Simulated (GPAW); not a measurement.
# ZnS (F-43m) in GPAW: a series of runs

Aim: see how the results for ZnS move with the level of theory and the settings. Levels: PBE, PBE+D3(BJ), PBE+D4. Tasks: single point, relaxation of cell and atoms.

Program: GPAW 26.7.0. These are calculated values, not measurements. Logs are shortened: lines on timing, memory, paths and dates and some standing lists are left out, and cuts for length are marked. The log counts tension as positive stress, the text compression.

**The experiment to reproduce.**

From “Electronic, vibrational, and thermodynamic properties of ZnS (zincblende and rocksalt structure)”, 2009, arxiv:0911.5022, for a bulk crystal of ZnS at 19 K: band gap 3.85 eV (direct).

The results are compared with them further down.

### Step 1. Starting point

The structure is cubic, space group F-43m (No. 216). Conventional cell: a = 5.404 Å, b = 5.404 Å, c = 5.404 Å, α = 90.00°, β = 90.00°, γ = 90.00°. Zn (site symmetry -43m) is surrounded by 4 S at 2.34 Å. S (site symmetry -43m) has 4 Zn at 2.34 Å as nearest neighbours.

### Step 2. Single point, PBE

run.py reads:

```python
from ase import Atoms
from ase.dft.bandgap import bandgap
from ase.io import write
from ase.units import GPa
from gpaw import GPAW, PW

atoms = Atoms(['Zn', 'S'],
              cell=[[0.0, 2.702, 2.702],
                    [2.702, 0.0, 2.702],
                    [2.702, 2.702, 0.0]],
              scaled_positions=[[0.75, 0.75, 0.75],
                                [0.0, 0.0, 0.0]],
              pbc=True)

calc = GPAW(mode=PW(600),
            xc='PBE',
            kpts={'size': (9, 9, 9), 'gamma': True},
            occupations={'name': 'methfessel-paxton', 'order': 0, 'width': 0.026000000000000002},
            nbands=18,
            convergence={'density': 1e-05, 'energy': 1e-05},
            maxiter=150,
            txt='gpaw.txt')
atoms.calc = calc
energy = atoms.get_potential_energy()
forces = atoms.get_forces()
stress = atoms.get_stress()
calc.write('gs.gpw')
write('result.traj', atoms)
print(f'Energy: {energy:.6f} eV')
print('Forces (eV/A):')
print(forces.round(4))
print('Stress (GPa):', (stress / GPa).round(3))
print('Fermi level:', round(calc.get_fermi_level(), 4), 'eV')
print(f'Gap: {bandgap(calc)[0]:.4f} eV, direct: {bandgap(calc, direct=True)[0]:.4f} eV')
```

Potentials or basis: GPAW PAW data sets (gpaw-data 1.2.1), pw.

Run with:

```console
> OMP_NUM_THREADS=1 python run.py
```

gpaw.txt:

```text
__  _  _
 | _ |_)|_||  |
 |__||  | ||/\| - 26.7.0

Input parameters:
  mode=PW(ecut=600.0),
  convergence={'density': 1e-05, 'energy': 1e-05},
  kpts=MonkhorstPack(size=(9, 9, 9), gamma=True),
  maxiter=150,
  nbands=18,
  occupations=Occupations(name='methfessel-paxton', order=0, width=0.026000000000000002),
  xc=XC(name='PBE')

Diagonalizing LCAO Hamiltonian
Converting LCAO to pw mode

                    Zn

       S

Atoms  # Å, Bohr magnetons
|   | symbol |        x |        y |        z |    initial magnetic moments |
|---|--------|----------|----------|----------|-----------------------------|
| 0 |     Zn | 4.053000 | 4.053000 | 4.053000 | ( 0.0000,  0.0000,  0.0000) |
| 1 |      S | 0.000000 | 0.000000 | 0.000000 | ( 0.0000,  0.0000,  0.0000) |

Unit cell  # Å
| periodic |        x |        y |        z |  lengths |    angles |
|----------|----------|----------|----------|----------|-----------|
|      yes | 0.000000 | 2.702000 | 2.702000 | 3.821205 | 60.000000 |
|      yes | 2.702000 | 0.000000 | 2.702000 | 3.821205 | 60.000000 |
|      yes | 2.702000 | 2.702000 | 0.000000 | 3.821205 | 60.000000 |

Number of symmetries: 24
Symmetry operations  # r_c * U_cc + t_c -> r_c
|    | kind |            matrix            |
|----|------|------------------------------|
|  0 |  E   |  1, 0, 0,  0, 1, 0,  0, 0, 1 |
|  1 |  σ   |  1, 0, 0,  0, 0, 1,  0, 1, 0 |
|  2 |  σ   |  1, 0,-1,  0, 1,-1,  0, 0,-1 |
|  3 |  C3  |  1, 0,-1,  0, 0,-1,  0, 1,-1 |
|  4 |  C3  |  1,-1, 0,  0,-1, 1,  0,-1, 0 |
|  5 |  σ   |  1,-1, 0,  0,-1, 0,  0,-1, 1 |
|  6 |  σ   |  0, 1, 0,  1, 0, 0,  0, 0, 1 |
|  7 |  C3  |  0, 1, 0,  0, 0, 1,  1, 0, 0 |
|  8 |  C2  |  0, 1,-1,  1, 0,-1,  0, 0,-1 |
|  9 |  S4  |  0, 1,-1,  0, 0,-1,  1, 0,-1 |
| 10 |  C3  |  0, 0, 1,  1, 0, 0,  0, 1, 0 |
| 11 |  σ   |  0, 0, 1,  0, 1, 0,  1, 0, 0 |
| 12 |  S4  |  0, 0,-1,  1, 0,-1,  0, 1,-1 |
| 13 |  C3  |  0, 0,-1,  0, 1,-1,  1, 0,-1 |
| 14 |  S4  |  0,-1, 1,  1,-1, 0,  0,-1, 0 |
| 15 |  C2  |  0,-1, 1,  0,-1, 0,  1,-1, 0 |
| 16 |  C3  |  0,-1, 0,  1,-1, 0,  0,-1, 1 |
| 17 |  S4  |  0,-1, 0,  0,-1, 1,  1,-1, 0 |
| 18 |  S4  | -1, 1, 0, -1, 0, 1, -1, 0, 0 |
| 19 |  C3  | -1, 1, 0, -1, 0, 0, -1, 0, 1 |
| 20 |  C3  | -1, 0, 1, -1, 1, 0, -1, 0, 0 |
| 21 |  S4  | -1, 0, 1, -1, 0, 0, -1, 1, 0 |
| 22 |  σ   | -1, 0, 0, -1, 1, 0, -1, 0, 1 |
| 23 |  C2  | -1, 0, 0, -1, 0, 1, -1, 1, 0 |

BZ-sampling:
  Number of BZ points: 729
  Number of IBZ points: 35

  Monkhorst-Pack size: [9, 9, 9]
  Monkhorst-Pack shift: [0, 0, 0]

K-points  # in reciprocal-cell coordinates
|     |                                coordinates |     weight |
|-----|--------------------------------------------|------------|
|   0 | (  0.00000000,   0.00000000,   0.00000000) | 0.00137174 |
|   1 | (  0.11111111,   0.11111111,   0.00000000) | 0.00823045 |
|   2 | (  0.11111111,   0.11111111,   0.11111111) | 0.01097394 |
|   3 | (  0.22222222,   0.11111111,   0.11111111) | 0.01646091 |
|   4 | (  0.22222222,   0.22222222,   0.00000000) | 0.00823045 |
|   5 | (  0.22222222,   0.22222222,   0.11111111) | 0.03292181 |
|   6 | (  0.22222222,   0.22222222,   0.22222222) | 0.01097394 |
|   7 | (  0.33333333,   0.22222222,   0.11111111) | 0.03292181 |
|   8 | (  0.33333333,   0.22222222,   0.22222222) | 0.03292181 |
|   9 | (  0.33333333,   0.33333333,  -0.33333333) | 0.01646091 |
| ... |                                            |            |
|  34 | (  0.44444444,   0.44444444,   0.44444444) | 0.01097394 |

Plane wave coefficients: 1363
Cutoff: 600.0 eV

Spin-components: 1 (collinear spins)
Bands:           18
Projectors:      11
Spin-degeneracy: 2
Datatype:        complex128

Parallelization:
  kpt:    1
  domain: 1
  band:   1

Density:
  Valence electrons: 18.0
  Components: 1
  Grid points: [24 24 24]
  Charge: 0.0  # |e|

Potential:
  Grid points: [24 24 24]

species:
  Zn:
    name:    Zinc
    Z:       30.0
    valence: 12
    core:    18
    charge:  0.0  # [|e|]
    compensation charges:
      type: gauss
      rc: 0.37  # [Å]
      lmax: 2
    cutoffs:
      filter: 2.14  # [Å]
      core: 2.28  # [Å]
    projectors
    | kind |    occ | energy [eV] | rcut [Å] |
    |------|--------|-------------|----------|
    |   4s |  2.000 |      -5.977 |    1.286 |
    |   4p |  0.000 |      -1.117 |    1.270 |
    |   3d | 10.000 |     -10.142 |    1.180 |
    |    s |        |      21.234 |    1.286 |
    |    p |        |      26.095 |    1.270 |
    |    d |        |      17.070 |    1.180 |

    Using partial waves for Zn as LCAO basis

  S:
    name:    Sulfur
    Z:       16.0
    valence: 6
    core:    10
    charge:  0.0  # [|e|]
    compensation charges:
      type: gauss
      rc: 0.24  # [Å]
      lmax: 2
    cutoffs:
      filter: 1.77  # [Å]
      core: 1.66  # [Å]
    projectors
    | kind |    occ | energy [eV] | rcut [Å] |
    |------|--------|-------------|----------|
    |   3s |  2.000 |     -17.254 |    0.974 |
    |   3p |  4.000 |      -7.008 |    0.979 |
    |    s |        |       9.957 |    0.974 |
    |    p |        |      20.203 |    0.979 |
    |    d |        |       0.000 |    0.900 |

    Using partial waves for S as LCAO basis

Reference energy: -59718.946550  # eV

eigensolver:
  PPCG
  Converge bands: occupied
  niter=2

density mixing:
  MSR1-Mixer
  Pratt-step length: 0.05
  Maximum mixing coefficient: 0.75
  Old densities: 10
  SVD Regularization: 0.005
  Good broyden scale: 1.0
  Trust region scale: 1.0
  Backstep threshold: 4.0
  History deletion threshold: 6.0
  Fourier metric: weight=20.0, sigma=0.015

occupation numbers:
  Methfessel-Paxton:
    width: 0.0260  # eV
    order: 0

poisson solver:
  ecut: 4800.0  # eV

xc functional:
  name: PBE with 2 nearest neighbor stencil

convergence criteria:
- Maximum integral of absolute [dens]ity change: 1e-05 electrons / valence electron
- Maximum [total energy] change in last 3 cyles: 1e-05 eV / valence electron
- Maximum integral of absolute [eigenst]ate change: 4e-08 eV^2 / valence electron
maximum number of iterations: 150

SCF iterations
|iter     | |      energy | eigst |  dens |
|---------|-|-------------|-------|-------|
|iter:   1| |   -7.291913 | -0.09 |       |
|iter:   2| |   -7.205643 | -1.80 | -1.18 |
|iter:   3| |   -6.921237 | -1.50 | -1.23 |
|iter:   4| |   -6.921903 | -2.66 | -1.79 |
|iter:   5| |   -6.923390 | -3.64 | -2.23 |
|iter:   6| |   -6.923337 | -4.30 | -3.00 |
|iter:   7| |   -6.923362c| -5.20 | -3.52 |
|iter:   8| |   -6.923369c| -5.86 | -3.87 |
|iter:   9| |   -6.923369c| -8.04c| -4.90 |
|iter:  10| |   -6.923369c| -7.59c| -5.36c|

Converged in 10 steps
Energy contributions relative to reference atoms: (reference = -59718.946550)

Energy contributions:
  Kinetic:          10.974489
  Coulomb:          -9.307937
  Zero:              0.056342
  External:          0.000000
  Xc:               -8.646264
  Entropy:           0.000000
  Spinorbit:         0.000000
  ----------------------------
  Free energy:      -6.923369
  Extrapolated:     -6.923369

dipole moment: (-14.590608, -14.590608, -14.590608)  # |e|*Ang

Fermi level: 4.497
Eigenvalues  # (at kpt = [0.000, 0.000, 0.000])
| band index |      eig [eV] | occ [0-2] |
|------------|---------------|-----------|
|          0 |        -9.388 |     2.000 |
|          1 |        -2.563 |     2.000 |
|          2 |        -2.563 |     2.000 |
|          3 |        -2.563 |     2.000 |
|          4 |        -2.069 |     2.000 |
|          5 |        -2.069 |     2.000 |
[... 10 lines left out ...]
|         16 |        18.294 |     0.000 |
|         17 |        18.294 |     0.000 |

Gap: 2.104 eV
Transition (v -> c):
  (s=0, k=0, n=8, [0.00, 0.00, 0.00]) -> (s=0, k=0, n=9, [0.00, 0.00, 0.00])
No difference between direct/indirect transitions

Forces  # eV/Ang
|       x |        y |       z |
|---------|----------|---------|
| 0.00000 |  0.00000 | 0.00000 |  # Zn   0
| 0.00000 | -0.00000 | 0.00000 |  # S    1

Stress tensor  # eV/Ang^3
|         x |         y |         z |
|-----------|-----------|-----------|
| -0.010136 |  0.000000 |  0.000000 |
|  0.000000 | -0.010136 |  0.000000 |
|  0.000000 |  0.000000 | -0.010136 |

# Writing to gs.gpw (mode='')
```

Run time: 15 s. Hardware: 1 thread of Arm Neoverse V2, shared host; peak memory 0.16 GiB.

Results:

| Item | Value |
| --- | --- |
| Free energy | -6.9234 eV |
| Pressure | 1.6 GPa |
| Band gap on the k mesh | 2.10 eV, direct |

### Step 3. Single point, PBE

run.py: that of step 2 with these lines changed.

```diff
@@ -17,3 +17,3 @@
             kpts={'size': (9, 9, 9), 'gamma': True},
-            occupations={'name': 'methfessel-paxton', 'order': 0, 'width': 0.026000000000000002},
+            occupations={'name': 'methfessel-paxton', 'order': 0, 'width': 0.027000000000000003},
             nbands=18,
```

Potentials or basis: GPAW PAW data sets (gpaw-data 1.2.1), pw.

Run with:

```console
> OMP_NUM_THREADS=1 python run.py
```

Run time: 15 s. Hardware: 1 thread of Arm Neoverse V2, shared host; peak memory 0.16 GiB.

It converged, with:

```
Free energy            : -6.9234 eV
Pressure               : 1.6 GPa
Band gap on the k mesh : 2.10 eV, direct
```

Levels at points of the mesh, in eV from the valence-band top:
```tsv
k point	band 5	band 6	band 7	band 8	band 9	band 10	band 11	band 12	band 13	band 14
(0.00, 0.00, 0.00)	-5.82	-5.82	0.00	0.00	0.00	2.10	6.37	6.37	6.37	11.62
```

### Step 4. Single point, PBE

run.py reads:

```python
from ase.dft.bandgap import bandgap
from ase.io import read, write
from ase.units import GPa
from gpaw import GPAW, PW

atoms = read('POSCAR')

calc = GPAW(mode=PW(600),
            xc='PBE',
            kpts={'size': (9, 9, 9), 'gamma': True},
            occupations={'name': 'methfessel-paxton', 'order': 0, 'width': 0.028000000000000004},
            nbands=18,
            convergence={'density': 1e-05, 'energy': 1e-05},
            maxiter=150,
            txt='gpaw.txt')
atoms.calc = calc
energy = atoms.get_potential_energy()
forces = atoms.get_forces()
stress = atoms.get_stress()
calc.write('gs.gpw')
write('result.traj', atoms)
print(f'Energy: {energy:.6f} eV')
print('Forces (eV/A):')
print(forces.round(4))
print('Stress (GPa):', (stress / GPa).round(3))
print('Fermi level:', round(calc.get_fermi_level(), 4), 'eV')
print(f'Gap: {bandgap(calc)[0]:.4f} eV, direct: {bandgap(calc, direct=True)[0]:.4f} eV')
```

POSCAR reads:

```
ZnS
1.0
    0.0000000000      2.7020000000      2.7020000000
    2.7020000000      0.0000000000      2.7020000000
    2.7020000000      2.7020000000      0.0000000000
Zn S
1 1
Direct
    0.7500000000      0.7500000000      0.7500000000
    0.0000000000      0.0000000000      0.0000000000
```

Run with:

```console
> OMP_NUM_THREADS=1 python run.py
```

Wall time 15 s (1 thread of Arm Neoverse V2, shared host); peak memory 0.16 GiB.

It converged, with:

- Free energy: -6.9234 eV
- Pressure: 1.6 GPa
- Band gap on the k mesh: 2.10 eV, direct

Levels at points of the mesh, in eV from the valence-band top:
| k point | band 7 | band 8 | band 9 | band 10 | band 11 | band 12 |
| --- | --- | --- | --- | --- | --- | --- |
| (0.00, 0.00, 0.00) | 0.00 | 0.00 | 0.00 | 2.10 | 6.37 | 6.37 |

### Step 5. Relaxation of cell and atoms, PBE+D3(BJ), target pressure 2 GPa, at which the enthalpy is minimised

run.py reads:

```python
from ase import Atoms
from ase.calculators.mixing import SumCalculator
from ase.filters import FrechetCellFilter
from ase.io import write
from ase.optimize import BFGS
from ase.units import GPa
from dftd3.ase import DFTD3
from gpaw import GPAW, PW

atoms = Atoms(['Zn', 'S'],
              cell=[[0.0, 2.702, 2.702],
                    [2.702, 0.0, 2.702],
                    [2.702, 2.702, 0.0]],
              scaled_positions=[[0.75, 0.75, 0.75],
                                [0.0, 0.0, 0.0]],
              pbc=True)

calc = GPAW(mode=PW(600),
            xc='PBE',
            kpts={'size': (9, 9, 9), 'gamma': True},
            occupations={'name': 'fermi-dirac', 'width': 0.05},
            nbands=18,
            convergence={'density': 1e-05, 'forces': 0.0001},
            maxiter=150,
            txt='gpaw.txt')
atoms.calc = SumCalculator([calc, DFTD3(method='pbe', damping='d3bj')])
opt = BFGS(FrechetCellFilter(atoms, scalar_pressure=2 * GPa), trajectory='relax.traj', logfile='-')
done = opt.run(fmax=0.02, steps=40)
calc.write('gs.gpw')
write('result.traj', atoms)
print('Converged:', done)
print('Cell:', atoms.cell.cellpar().round(4))
print('Volume:', round(atoms.get_volume(), 4))
print(atoms.get_scaled_positions().round(5))
```

Run with:

```console
> OMP_NUM_THREADS=1 python run.py
```

Run time: 43 s. Hardware: 1 thread of Arm Neoverse V2, shared host; peak memory 0.19 GiB.

Results (log left out):

| Item | Value |
| --- | --- |
| Free energy | -7.5344 eV |
| Relaxed volume | 18.93 Å³/atom |
| Relaxed cell | a = 3.769 Å, b = 3.769 Å, c = 3.769 Å, α = 60.00°, β = 60.00°, γ = 60.00° |
| Space group after relaxing (to 0.05 Å) | F-43m (No. 216) |
| Energy change on relaxing (the enthalpy is what falls) | +2.5 meV/atom |
| Ionic steps | 3 |
| Pressure after relaxing | 2.1 GPa |
| Band gap on the k mesh | 2.28 eV, direct |
| Dispersion energy per atom | -0.322 eV |

Step by step:
```csv
step,energy change (eV),largest force (eV/Å),pressure (GPa),volume (Å³)
1,0.0000,0.0000,-1.14,39.45
2,-0.0016,0.0000,-0.53,39.13
3,0.0049,0.0000,2.13,37.86
```

Final structure:
```yaml
crystal:
  lattice:
    - [0.00000, 2.66510, 2.66510]
    - [2.66510, 0.00000, 2.66510]
    - [2.66510, 2.66510, 0.00000]
  atoms:
    - { symbol: Zn, position: [0.75000, 0.75000, 0.75000] }
    - { symbol: S, position: [0.00000, 0.00000, 0.00000] }
```

Levels at points of the mesh, in eV from the valence-band top:
```csv
k point,band 7,band 8,band 9,band 10,band 11,band 12
"(0.00, 0.00, 0.00)",0.00,0.00,0.00,2.28,6.34,6.34
```

Caveat: the real-space grid changes only in steps as the cell moves.

[end of part 1 of 2]
